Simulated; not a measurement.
Mg₃P₂O₈ — Mg-25 NMR of the central transition

Cell: a Materials Project structure (computed, not necessarily an observed phase), atoms as given.

```cif
data_Mg3P2O8
_symmetry_space_group_name_H-M 'P2_1/c'
_symmetry_Int_Tables_number 14
_cell_length_a 5.8897
_cell_length_b 4.7260
_cell_length_c 10.1948
_cell_angle_alpha 90.000
_cell_angle_beta 90.803
_cell_angle_gamma 90.000
loop_
_atom_site_label
_atom_site_type_symbol
_atom_site_symmetry_multiplicity
_atom_site_Wyckoff_symbol
_atom_site_fract_x
_atom_site_fract_y
_atom_site_fract_z
Mg1 Mg 4 e 0.2376 0.0125 0.2777
Mg4 Mg 2 b 0.5000 0.5000 0.5000
P P 4 e 0.7441 0.4247 0.9030
O11 O 4 e 0.2750 0.2456 0.6042
O12 O 4 e 0.7448 0.1873 0.5443
O14 O 4 e 0.4680 0.7297 0.1612
O15 O 4 e 0.9408 0.3091 0.8230
```

One atom of each set is listed.

The numbers come from a DFT calculation (r2SCAN, plane waves and PAW, scalar-relativistic, 500 eV cutoff, Γ-centred 4×5×3 k-points, Fermi–Dirac smearing 0.02 eV).

Mg-25 has I = 5/2 and Q = 199.4 mb (Pyykkö 2018); at 14.1 T its Larmor frequency is ν₀ = 36.8 MHz. Only the quadrupole interaction is simulated: positions count from each site's isotropic chemical shift, and J coupling is left out, as are shift anisotropy and dipolar coupling, which fast spinning averages.

Simulated pattern of one Mg site (fast magic-angle spinning, Gaussian broadening 0.3 kHz):

| offset (kHz) | height |
| --- | --- |
| -17.16 | 0 |
| -16.41 | 5 |
| -15.66 | 8 |
| -14.91 | 9 |
| -14.16 | 9 |
| -13.41 | 9 |
| -12.67 | 14 |
| -11.92 | 33 |
| -11.17 | 37 |
| -10.42 | 43 |
| -9.67 | 60 |
| -8.92 | 100 |
| -8.17 | 71 |
| -7.42 | 65 |
| -6.67 | 64 |
| -5.92 | 68 |
| -5.17 | 80 |
| -4.42 | 98 |
| -3.67 | 69 |
| -2.92 | 58 |
| -2.17 | 51 |
| -1.42 | 47 |
| -0.67 | 15 |
| 0.07 | 0 |

Task: Which |C_Q| and η does the pattern imply?

Result: The pattern spans 15.7 kHz before broadening and its centre of gravity is at -6.76 kHz, which fixes P_Q; the places of the horns and steps fix η. That gives P_Q = 6.44 MHz, |C_Q| = 6.26 MHz and η = 0.41, the values that the calculation gives site Mg4 (6 O at 2.09–2.11 Å). The other sites have |C_Q| = 5.36 MHz. The sign of C_Q can't be read from the pattern.

The run took 2.4 min of wall time (2.4 min of CPU time) and 1.3 GiB at its peak, on 1 thread of Arm Neoverse V1 (aarch64; 8 cores open to the job, memory cap 2.5 GiB, no GPU), a shared host with a load of 0.3 a core.
